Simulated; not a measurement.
**YF3: what each run costs**

Cell: 16 atoms, space group Pnma, a = 6.388 Å, b = 6.856 Å, c = 4.355 Å, α = 90.00°, β = 90.00°, γ = 90.00°.

All runs are DFT with the program on 1 thread of Intel Xeon 6975P-C (Granite Rapids) (x86_64; 44 cores open to the job, memory cap 3.0 GiB, no GPU), a shared host.

(1) Rank the runs by wall time, shortest first.
A. core holes on 3 sites, PBE, 420 eV, 3×3×3 k-points, fixed occupations, 32 atoms
B. dielectric tensor by linear response, PBE, 420 eV, 3×3×5 k-points, fixed occupations
C. single point, PBE, 420 eV, 3×3×5 k-points, smearing 0.02 eV

Results:

(1) C (8.7 s, 0.56 GiB), B (3.3 min, 1.4 GiB), A (6 min, 1.7 GiB).
